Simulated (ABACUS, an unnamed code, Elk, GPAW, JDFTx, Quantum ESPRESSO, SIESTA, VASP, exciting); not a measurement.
## Mo: 10 runs at one level of theory

```
Mo
1.0
    -1.58381    1.58381    1.58381
     1.58381   -1.58381    1.58381
     1.58381    1.58381   -1.58381
Mo
1
Direct
  0.00000 0.00000 0.00000
```

Alike in all runs: task equation of state; functional PBE; k mesh 12 × 12 × 12; occupations fermi-dirac, width 0.05 eV; no spin polarisation; no spin-orbit coupling.

```csv
program and potentials,plane-wave cutoff (eV),notes,equilibrium volume (Å³/atom),bulk modulus (GPa)
"VASP, PBE PAW files Mo_sv, 520 eV",520,-,15.81,261.8
"exciting, all-electron LAPW+lo, shipped species files, valence relativity iora*",-,-,15.79,263.6
"Elk, all-electron APW+lo, large basis",-,-,15.78,262.0
"unnamed code, all-electron LAPW, scalar-relativistic",-,-,15.78,261.9
"unnamed code, unnamed-code PAW (earlier soft set)",420,-,15.78,262.0
"JDFTx, PseudoDojo-SR-PBE-0.5-standard",1088,-,15.80,261.5
"SIESTA, files PseudoDojo sr-pbe-0.4.1-standard, DZP (energy shift 0.003 Ry; two zetas on semicore shells)",-,atomic basis,15.95,264.8
"Quantum ESPRESSO, SSSP 1.3 efficiency PBE",816,-,?,?
"ABACUS, PseudoDojo NC SR 0.4.1 PBE standard, plane waves",1102,-,15.80,261.4
"GPAW, GPAW PAW data sets (gpaw-data 1.2.1)",600,-,15.76,259.5
```

Question: Estimate from the other rows what the run with Quantum ESPRESSO, SSSP 1.3 efficiency PBE gave.

Answer: Equilibrium volume 15.77 Å³/atom; bulk modulus 262.4 GPa. The other rows, which needn't bracket it: equilibrium volume 15.76 to 15.95; bulk modulus 259.5 to 264.8.

Cost: PBE equation of state in SIESTA, 21 min on one thread. The hosts were shared, and the unnamed code was a development build. Quantum ESPRESSO was version 7.5.
